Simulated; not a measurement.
Runs of the program on ZnS. It takes space group F-43m (No. 216, cubic). The conventional cell has a = 5.404 Å, b = 5.404 Å, c = 5.404 Å, α = 90.00°, β = 90.00°, γ = 90.00°. Zn (site symmetry -43m) has 4 S at 2.34 Å as nearest neighbours. S (site symmetry -43m) is surrounded by 4 Zn at 2.34 Å.

```tsv
task	level	k mesh	cutoff (eV)	smearing	gap on the mesh (eV)	pressure (GPa)
band structure	r2SCAN	9 × 9 × 9	280	fermi-dirac 0.05 eV	2.67	(a)
phonons	LDA	7 × 7 × 7	304	fermi-dirac 0.05 eV	1.86	-
single point	PBEsol	9 × 9 × 9	281	gaussian 0.1 eV	1.98	-2.0
elastic constants	LDA	7 × 7 × 7	304	fermi-dirac 0.05 eV	1.86	(b)
band structure	BLYP	9 × 9 × 9	281	fermi-dirac 0.05 eV	2.09	5.4
```

Alike in all rows: potentials or basis all-electron LAPW, scalar-relativistic; no spin polarisation; cell as given; basis error allowed 0.001 eV/atom.

Question: Estimate the missing entries.

Answer: (a) -0.6; (b) -4.5.

Caveats: the cell is more than 3 GPa from zero pressure, which shifts response properties (some runs).

Runs at the PBE level aren't shown here.

Time and hardware: 5 timed runs behind this needed 10 to 84 s of wall time each (median 15 s), on one thread of Arm Neoverse V1 or Arm Neoverse V2. Among them: PBEsol single point, 10 s; LDA elastic-constant run, 84 s. This isn't a like-for-like benchmark. The hosts were shared, and the program was a development build.
